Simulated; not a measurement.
MgNi3C:

```
Ni Mg C
1.0
     3.80890    0.00000    0.00000
     0.00000    3.80890    0.00000
     0.00000    0.00000    3.80890
Ni Mg C
3 1 1
Direct
  0.50000 0.50000 0.00000
  0.50000 0.00000 0.50000
  0.00000 0.50000 0.50000
  0.00000 0.00000 0.00000
  0.50000 0.50000 0.50000
```

- Program: an electronic-structure code
- Task: relaxation of cell and atoms
- Functional: LDA
- Potentials or basis: built-in PAW
- Cutoff: 420 eV (not typed: the program's choice for these potentials)
- k mesh: 7 × 7 × 7
- Occupations: fermi-dirac, width 0.05 eV
- Spin: collinear spin, ferromagnetic start
- Starting moments: [1.0, 1.0, 1.0, 0.0, 0.0] μB

At the start: volume 11.05 Å³/atom.

Problem. How do energy, volume and symmetry change on relaxing?

Solution. It ends after 7 steps and the volume is 10.40 Å³/atom (-5.9 %); space group Pm-3m (No. 221, to 0.05 Å); moment 0.00 μB per cell.

Step by step:
```tsv
step	energy change (eV)	largest force (eV/Å)	volume (Å³)
1	0.0000	0.0000	55.26
2	-0.0939	0.0000	53.52
3	-0.1228	0.0000	51.86
4	-0.1229	0.0000	52.02
5	-0.1193	0.0000	52.02
6	-0.1193	0.0000	52.00
7	-0.1193	0.0000	52.00
```

Final structure:
```cif
data_structure
_symmetry_space_group_name_H-M 'P 1'
_symmetry_Int_Tables_number 1
_cell_length_a 3.7326
_cell_length_b 3.7326
_cell_length_c 3.7326
_cell_angle_alpha 90.000
_cell_angle_beta 90.000
_cell_angle_gamma 90.000
_cell_volume 52.00
loop_
_atom_site_label
_atom_site_type_symbol
_atom_site_fract_x
_atom_site_fract_y
_atom_site_fract_z
_atom_site_occupancy
Ni1 Ni 0.50000 0.50000 0.00000 1
Ni2 Ni 0.50000 0.00000 0.50000 1
Ni3 Ni 0.00000 0.50000 0.50000 1
Mg1 Mg 0.00000 0.00000 0.00000 1
C1 C 0.50000 0.50000 0.50000 1
```

Caveat: the plane-wave basis is chosen anew once the cell has moved, so the energies of steps on either side of that aren't comparable; the PAW data sets come from PBE, with cores solved anew for the run's functional, which leaves a small shift of forces and pressure; the starting moments weren't kept.

Run time: the LDA cell relaxation behind this (5 atoms in its input) took 20 s on 2 threads of AMD EPYC 7R43 (Zen 3), with a peak memory of 0.44 GiB. The command was `dft run input.yaml --threads 2 --pin off --max-ram 5632MiB --backend cpu --events-out ev --progress --plain --runs-dir out`. The host was shared with other jobs. The program was a development build.
